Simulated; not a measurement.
A plane-wave DFT run (scalar-relativistic PAW potentials unless the input names others): input and command.

```yaml
crystal:
  lattice:
    - [5.7787079793, 0.0, 0.0]
    - [0.0, 5.7787079793, 0.0]
    - [0.0, 0.0, 5.7787079793]
  atoms:
    - { symbol: Ca, position: [0.5, 0.0, 0.0] }
    - { symbol: Ca, position: [0.0, 0.5, 0.0] }
    - { symbol: Ca, position: [0.0, 0.0, 0.5] }
    - { symbol: As, position: [0.0, 0.0, 0.0] }
    - { symbol: Cl, position: [0.5, 0.0, 0.5] }
    - { symbol: Cl, position: [0.5, 0.5, 0.0] }
    - { symbol: Cl, position: [0.0, 0.5, 0.5] }
basis:
  ecutwfc: 420
kpoints:
  mp_grid: { grid: [6, 6, 6] }
hamiltonian:
  xc: pbe
scf:
  occupations: { method: fermi_dirac, width: 0.3 }
  n_extra_bands: 0
  max_iter: 60
output:
  forces: true
  eigenvalues: true
  stress: true
```

```bash
dft run input.yaml --threads 4 --pin off --max-ram 9216MiB --backend cpu --events-out ev --progress --plain --runs-dir out
```

Problem. What is wrong with this input?

Solution. The program refuses it, because of too few bands (scf.n_extra_bands: not typed → 0). Also changed, but not at fault: scf.occupations: {"method": "gaussian", "width": 0.02} → {"method": "fermi_dirac", "width": 0.3}. With the sound run's settings it is accepted.

Abridged log:
```
Error: inconsistent input (scf.n_extra_bands, scf.occupations.method): n_bands = 33 leaves no empty band above the 33 bands per channel that the deck's 66 electrons occupy, and the occupations search for the Fermi level (a smearing at a finite width, or tetrahedra): a level found among occupied bands alone can fill a metal as an insulator; raise scf.n_extra_bands until at least 34 bands are solved (omitted, it auto-derives to 45) (see scf.n_extra_bands in the input reference)
```